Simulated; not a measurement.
## A series in volume scale on AgCl

All results are calculated. Periodic Kohn-Sham DFT of a crystal at fixed atoms, scaled to volume_scale times the given cell; pressure positive in compression, energy less spherical unpolarised free atoms, largest_vzz the field gradient of largest size among the nuclei.

The cell before it is scaled or strained (space group Cmcm, No. 63):
```
AgCl
1.0
      1.8709    -5.5566     0.0000
      1.8709     5.5566     0.0000
      0.0000     0.0000     3.9240
Ag Cl
2 2
Direct
  0.39656 0.60344 0.75000
  0.60344 0.39656 0.25000
  0.86545 0.13455 0.25000
  0.13455 0.86545 0.75000
```

Settings of every row: method frozen-core PAW; functional PBE; relativity scalar; k mesh 9x9x8; filling fermi-dirac; smearing width 0.03 eV; wave cutoff 420 eV; paw set soft_2.

Atom start moment: 0 on all atoms.

Limits: field gradient without spin-orbit coupling on heavy atoms; the cell comes from a prototype or a list of computed structures and needn't be the stable phase.

| row | volume scale | V (Å³/atom) | largest V_zz (1e21 V/m^2) | pressure (GPa) |
| --- | --- | --- | --- | --- |
| 1 | 0.94 | 19.173 | -5.561 | 5.717 |
| 2 | 0.96 | 19.581 | ? | ? |
| 3 | 0.98 | 19.989 | -5.55 | 2.875 |
| 4 | 0.99 | 20.193 | -5.546 | 2.267 |
| 5 | 1 | 20.397 | -5.543 | 1.695 |
| 6 | 1.01 | 20.601 | -5.539 | 1.157 |
| 7 | 1.02 | 20.805 | -5.535 | 0.651 |
| 8 | 1.04 | 21.213 | -5.526 | -0.273 |
| 9 | 1.06 | 21.62 | -5.517 | -1.09 |

Question: what largest V_zz and pressure should row 2 give?

Worked fit of largest V_zz. Take t = volume scale − 1. The shown rows have t = -0.06, -0.02, -0.01, 0, 0.01, 0.02, 0.04, 0.06. Least squares give largest V_zz = −5.5428 + 0.369 × t + 1.06 × t² 1e21 V/m^2; a straight line predicts inner rows, each left out in turn, worse (root mean square 0.0013 against 0.00032 1e21 V/m^2). All shown rows lie on it to the printed digit. The withheld row has t = -0.04, so the fit gives −5.5428 + 0.369 × (-0.04) + 1.06 × (-0.04)² = -5.556 1e21 V/m^2.

The calculation gave -5.556 1e21 V/m^2. The fit meets it to the printed digit.

Worked fit of pressure. Take u = (V_r/V)^(2/3) − 1 with V_r = 20.499 Å³ an atom, which is twice the finite (Eulerian) strain; such expansions in the strain, on which the Birch-Murnaghan equation of state is built, carry the rest volume and the bulk modulus. The shown rows have u = 0.04559, 0.01694, 0.01008, 0.00333, -0.0033, -0.00983, -0.02257, -0.03487. Least squares give pressure = 1.422 + 81.058 × u + 271.68 × u² + 369 × u³ GPa; a parabola predicts inner rows, each left out in turn, worse (root mean square 0.0055 against 0.00038 GPa). All shown rows lie on it to the printed digit. The pressure vanishes at u = -0.0187, or V = 21.09 Å³ an atom, and there the bulk modulus at fixed shape and fractions is B = −V dP/dV = (2/3)(1 + u) dP/du = 46.6 GPa. Letting shape and atoms relax would as a rule lower it, by much in layered, chain or molecular crystals. The withheld row has u = 0.03102, so the fit gives 1.422 + 81.058 × (0.03102) + 271.68 × (0.03102)² + 369 × (0.03102)³ = 4.209 GPa.

The calculation gave 4.209 GPa. The fit meets it to the printed digit.

Run times: 9 timed runs behind this (inputs of 4 atoms) took 11 to 40 s of wall time each (median 15 s), on one thread of Intel Xeon Platinum 8375C (Ice Lake) or Intel Xeon Platinum 8488C (Sapphire Rapids). Launch command: `dft run input.yaml --threads 1 --pin off --max-ram 6144MiB --backend cpu --events-out ev --progress --plain --runs-dir out`. The hosts were shared, so the times are rough. The program was a development build.
